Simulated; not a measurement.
Crystal: NiS (Millerite).

```
Ni S
1.0
     4.80950    2.77677    1.04997
    -4.80950    2.77677    1.04997
     0.00000   -5.55353    1.04997
Ni S
3 3
Direct
  0.26362 0.00019 0.00019
  0.00019 0.00019 0.26362
  0.00019 0.26362 0.00019
  0.39160 0.72880 0.72880
  0.72880 0.72880 0.39160
  0.72880 0.39160 0.72880
```

- Program: an electronic-structure code
- Task: relaxation of cell and atoms
- Functional: PBE
- Dispersion: D4
- Potentials or basis: built-in PAW
- Cutoff: 420 eV (not typed: the program's choice for these potentials)
- k mesh: 9 × 9 × 9
- Occupations: fermi-dirac, width 0.05 eV
- Spin: collinear spin, ferromagnetic start
- Starting moments: [1.0, 1.0, 1.0, 0.0, 0.0, 0.0] μB

At the start: volume 14.02 Å³/atom.

**Question.** How do energy, volume and symmetry change on relaxing?

**Answer.** It ends after 5 steps and the volume is 13.41 Å³/atom (-4.4 %); space group R3m (No. 160, to 0.05 Å); moment 0.00 μB per cell.

Step by step:
```
step  energy change (eV)  largest force (eV/Å)  volume (Å³)
   1              0.0000                0.1398        84.13
   2             -0.0537                0.1003        82.16
   3             -0.0707                0.0197        80.27
   4             -0.0709                0.0097        80.45
   5             -0.0700                0.0097        80.45
```

Final structure:
```
Ni S
1.0
     4.73350    2.73289    1.03650
    -4.73350    2.73289    1.03650
     0.00000   -5.46577    1.03650
Ni S
3 3
Direct
  0.26839 0.00224 0.00224
  0.00224 0.00224 0.26839
  0.00224 0.26839 0.00224
  0.38852 0.72590 0.72590
  0.72590 0.72590 0.38852
  0.72590 0.38852 0.72590
```

Caveat: the plane-wave basis is chosen anew once the cell has moved, so the energies of steps on either side of that aren't comparable; the starting moments weren't kept.

The PBE+D4 cell relaxation behind this (6 atoms in its input) took 2 min of wall time on 2 threads of Intel Xeon Platinum 8488C (Sapphire Rapids), with a peak memory of 0.77 GiB. The command was `dft run input.yaml --threads 2 --pin off --max-ram 5632MiB --backend cpu --events-out ev --progress --plain --runs-dir out`. The host was shared, so the time is rough. The program was a development build.
